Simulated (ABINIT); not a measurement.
The system is MnSe.

```
CELL_PARAMETERS angstrom
0.00000 2.91000 2.91000
2.91000 0.00000 2.91000
2.91000 2.91000 0.00000
ATOMIC_POSITIONS crystal
Se 0.75000 0.75000 0.75000
Mn 0.00000 0.00000 0.00000
```

- Program: ABINIT 10.8.3 (patched build)
- Task: relaxation of cell and atoms
- Functional: LDA
- Potentials or basis: PseudoDojo NC SR LDA v0.4.1 standard
- Cutoff: 1306 eV
- k mesh: 6 × 6 × 6
- Occupations: fermi-dirac, width 0.05 eV
- Spin: collinear spin, ferromagnetic start
- Starting moments: [0.0, 4.0] μB

At the start: pressure -3.4 GPa; volume 24.64 Å³/atom.

Q: How do energy, volume and symmetry change on relaxing?

A: Over 4 steps the energy falls by 21.8 meV/atom and the volume is 22.55 Å³/atom (-8.5 %); space group F-43m (No. 216, to 0.05 Å); moment 4.49 μB per cell.

The path:
| step | energy change (eV) | largest force (eV/Å) | pressure (GPa) | volume (Å³) |
| --- | --- | --- | --- | --- |
| 1 | 0.0000 | 0.0000 | -3.42 | 49.28 |
| 2 | -0.0103 | 0.0000 | -3.03 | 48.77 |
| 3 | -0.0435 | 0.0000 | -0.08 | 45.18 |
| 4 | -0.0435 | 0.0000 | 0.01 | 45.10 |

Final structure:
```
Se Mn
1.0
     0.00000    2.82510    2.82510
     2.82510    0.00000    2.82510
     2.82510    2.82510    0.00000
Se Mn
1 1
Direct
  0.75000 0.75000 0.75000
  0.00000 0.00000 0.00000
```

Caveat: a cell with one magnetic atom can't hold antiferromagnetic order, which such compounds often take.

Cost: a run of the LDA cell relaxation behind this (2 atoms in its input) took 7.5 min of wall time on 4 MPI ranks of Intel Xeon Platinum 8259CL (Skylake/Cascade Lake). Launch command: `mpirun --bind-to none -np 4 abinit run.abi > log 2>&1`. The host was shared, so the time is rough.
